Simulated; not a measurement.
Crystal: YS.

```
Y S
1.0
     0.00000    2.74365    2.74365
     2.74365    0.00000    2.74365
     2.74365    2.74365    0.00000
Y S
1 1
Cartesian
  2.7437 2.7437 2.7437
  0.0000 0.0000 0.0000
```

- Program: an electronic-structure code
- Task: single point
- Functional: PBEsol
- Potentials or basis: built-in PAW
- Cutoff: 420 eV (not typed: the program's choice for these potentials)
- k mesh: 8 × 8 × 8
- Occupations: fermi-dirac, width 0.05 eV
- Spin: no spin polarisation

On this cell: pressure -1.4 GPa; largest force zero by symmetry; band gap on the k mesh none (metal or under the smearing width).

The same run follows on a disturbed copy (atoms moved at random, drawn with an rms of 0.05 Å):

```
Y S
1.0
     0.00000    2.74365    2.74365
     2.74365    0.00000    2.74365
     2.74365    2.74365    0.00000
Y S
1 1
Cartesian
  2.7196 2.7114 2.7405
  0.0395 -0.0153 0.0007
```

Question: What does the disturbed cell give?

Answer: The energy (extrapolated to zero smearing) moves by +8.1 meV/atom; pressure -1.2 GPa; largest force 0.487 eV/Å; band gap on the k mesh none (metal or under the smearing width).

Forces in eV/Å, atoms in the order of the input:
```
Y    0.470  0.123  0.028
S   -0.470 -0.123 -0.028
```

Stress tensor (GPa, compression positive):
```
-0.85 -0.03 -0.01
-0.03 -1.40  0.00
-0.01  0.00 -1.43
```

Caveats: the PAW data sets come from PBE, with cores solved anew for the run's functional, which leaves a small shift of forces and pressure.

Of two timed runs behind this (PBEsol single point; inputs of 2 atoms), the shorter took 0.81 s of wall time and the longer 8.2 s, on 2 threads of Arm Neoverse V1. Launch command: `dft run input.yaml --threads 2 --pin off --max-ram 5632MiB --backend cpu --events-out ev --progress --plain --runs-dir out`. The hosts were shared, so the times are rough. The program was a development build.
